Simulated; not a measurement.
# ZnPd: hydrostatic pressure series

Level of theory: DFT PBE, scalar-relativistic, plane waves, PAW. Settings: 420 eV cutoff, 14×14×12 k-mesh, Gaussian smearing of 0.10 eV, no spin polarisation.

Starting point, cell and atoms relaxed:

```
CELL_PARAMETERS angstrom
2.90108 0.00000 0.00000
0.00000 2.90108 0.00000
0.00000 0.00000 3.42952
ATOMIC_POSITIONS crystal
Zn 0.50000 0.50000 0.50000
Pd 0.00000 0.00000 0.00000
```

Cell and atoms are relaxed at each pressure within the symmetry of the start, at zero temperature, so transitions that lower the symmetry aren't seen. The k-mesh given is that at zero pressure and may differ at others. a, b and c are the lengths of the cell vectors above.

```tsv
P (GPa)	V (Å³/atom)	V/V0	a (Å)	b (Å)	c (Å)
-1	14.53	1.007	2.907	2.907	3.439
0	14.43	1.000	2.901	2.901	3.430
1	14.34	0.993	2.895	2.895	3.420
4	14.05	0.974	2.877	2.877	3.396
12	13.44	0.931	2.840	2.840	3.334
25	12.70	0.880	2.792	2.792	3.258
50	11.72	0.812	2.737	2.737	3.128
90	10.71	0.742	2.666	2.666	3.015
```

Task: What bulk modulus and pressure derivative fit these points?

Result: A third-order Birch–Murnaghan fit gives B0 = 141 GPa and B0' = 5.1.

Task: Which cell vector or vectors give way most up to 90 GPa?

Result: c: the changes are a -8.1 %, b -8.1 %, c -12.1 %.

Time and hardware: 8 of the runs behind this (inputs of 2 atoms) took 27 to 74 s of wall time each (median 41 s), on one thread (processor not recorded). Of these: PBE cell relaxation, 46 s. Launch command of the longest: `dft run input.yaml --threads 1 --pin off --max-ram 1331MiB --backend cpu --events-out ev --progress --plain --runs-dir out`. The program was a development build.
